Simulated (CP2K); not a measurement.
Settings test, CP2K on MgCdTe₂

Simulated with CP2K 2026.2. This is a test of settings. The cell began as a database structure and was relaxed with r2SCAN in plane waves (unnamed code). It may be hypothetical. All runs are without spin polarisation.

The symmetry is P-4m2 (No. 115, tetragonal); a = 4.613 Å, c = 6.486 Å in the conventional setting, 34.50 Å³ an atom. Around Mg lie 4 Te at 2.80 Å; around Cd lie 4 Te at 2.84 Å; around Te lie 2 Mg at 2.80 Å and 2 Cd at 2.84 Å.

The base run uses PBE in the SZV-MOLOPT-SR basis.

```
&GLOBAL
 PROJECT run
 RUN_TYPE ENERGY_FORCE
 PRINT_LEVEL LOW
&END GLOBAL
&FORCE_EVAL
 METHOD QS
 STRESS_TENSOR ANALYTICAL
 &DFT
  BASIS_SET_FILE_NAME BASIS_MOLOPT
  POTENTIAL_FILE_NAME GTH_POTENTIALS
  &QS
   EXTRAPOLATION USE_GUESS
  &END QS
  &MGRID
   CUTOFF 700
   REL_CUTOFF 50
  &END MGRID
  &XC
   &XC_FUNCTIONAL PBE
   &END XC_FUNCTIONAL
  &END XC
  &KPOINTS
   SCHEME MONKHORST-PACK 5 5 3
   SYMMETRY F
   FULL_GRID F
  &END KPOINTS
  &SCF
   ADDED_MOS 10
   EPS_SCF 1e-6
   MAX_SCF 80
   &DIAGONALIZATION
   &END DIAGONALIZATION
   &MIXING
    METHOD BROYDEN_MIXING
    ALPHA 0.3
   &END MIXING
   &SMEAR
    METHOD FERMI_DIRAC
    ELECTRONIC_TEMPERATURE [K] 232
   &END SMEAR
   &PRINT
    &ITERATION_INFO
    &END ITERATION_INFO
   &END PRINT
  &END SCF
  &PRINT
   &BAND_STRUCTURE
    FILE_NAME bands.bs
    ADDED_MOS 6
    &KPOINT_SET
     UNITS B_VECTOR
     SPECIAL_POINT 0.00000000 0.00000000 0.00000000
     NPOINTS 0
    &END KPOINT_SET
    &KPOINT_SET
     UNITS B_VECTOR
     SPECIAL_POINT 0.00000000 0.50000000 0.00000000
     NPOINTS 0
    &END KPOINT_SET
    &KPOINT_SET
     UNITS B_VECTOR
     SPECIAL_POINT 0.50000000 0.50000000 0.00000000
     NPOINTS 0
    &END KPOINT_SET
    &KPOINT_SET
     UNITS B_VECTOR
     SPECIAL_POINT 0.00000000 0.00000000 0.50000000
     NPOINTS 0
    &END KPOINT_SET
    &KPOINT_SET
     UNITS B_VECTOR
     SPECIAL_POINT 0.00000000 0.50000000 0.50000000
     NPOINTS 0
    &END KPOINT_SET
    &KPOINT_SET
     UNITS B_VECTOR
     SPECIAL_POINT 0.50000000 0.50000000 0.50000000
     NPOINTS 0
    &END KPOINT_SET
   &END BAND_STRUCTURE
  &END PRINT
 &END DFT
 &SUBSYS
  &CELL
   A 4.61297242 0.00000000 0.00000000
   B -0.00000000 4.61297242 0.00000000
   C -0.00000000 0.00000000 6.48564409
  &END CELL
  &COORD
   SCALED
   Mg 0.50000000 0.50000000 0.50000000
   Cd 0.00000000 0.00000000 -0.00000000
   Te 0.00000000 0.50000000 0.25569838
   Te 0.50000000 -0.00000000 0.74430162
  &END COORD
  &KIND Mg
   BASIS_SET SZV-MOLOPT-SR-GTH
   POTENTIAL GTH-PBE
  &END KIND
  &KIND Cd
   BASIS_SET SZV-MOLOPT-SR-GTH
   POTENTIAL GTH-PBE
  &END KIND
  &KIND Te
   BASIS_SET SZV-MOLOPT-SR-GTH
   POTENTIAL GTH-PBE
  &END KIND
 &END SUBSYS
 &PRINT
  &STRESS_TENSOR
  &END STRESS_TENSOR
  &FORCES
  &END FORCES
 &END PRINT
&END FORCE_EVAL
```

Command: `cp2k.psmp -i run.inp`. It took 5.7 s on 2 threads of Arm Neoverse V2, on a shared host, peak memory 0.47 GiB.

It converged with a gap of 1.32 eV and a pressure of 3.13 GPa (positive in compression). Pressures on CP2K's grid carry noise of some tenths of a GPa.

Each further run moved one setting: ELECTRONIC_TEMPERATURE (smearing temperature in K); KPOINTS (Monkhorst-Pack mesh); REL_CUTOFF (grid cutoff relative to the Gaussians, in Ry); ALPHA (mixing weight). Changes are from the base run, which isn't itself converged in every setting; energies of another Hamiltonian, functional, basis or charge aren't compared, and those at a high electronic temperature are mostly its entropy term. CP2K's gap is over the listed points.

```
                          setting  how it ended  gap change (eV)  energy change (meV/atom)  pressure change (GPa)  time (s)
      ELECTRONIC_TEMPERATURE = 50     converged             0.00                       0.0                   0.00       5.7
                  KPOINTS = 3x3x3     converged            -0.02                      29.2                   0.13       5.2
                  KPOINTS = 4x4x4     converged             0.01                      -8.1                  -0.02       5.6
                  REL_CUTOFF = 80     converged             0.00                       0.0                   0.00       6.2
                      ALPHA = 0.6     converged             0.00                       0.0                   0.00       4.3
REL_CUTOFF = 10 (poor on purpose)     converged             0.03                   -1507.1                  19.88       5.3
```

ELECTRONIC_TEMPERATURE = 50 changes nothing that matters here. REL_CUTOFF = 80 changes nothing that matters here. ALPHA = 0.6 changes nothing that matters here.

No spin-orbit coupling is included; it can move band edges with weight on the heavy atoms by tenths of an eV.
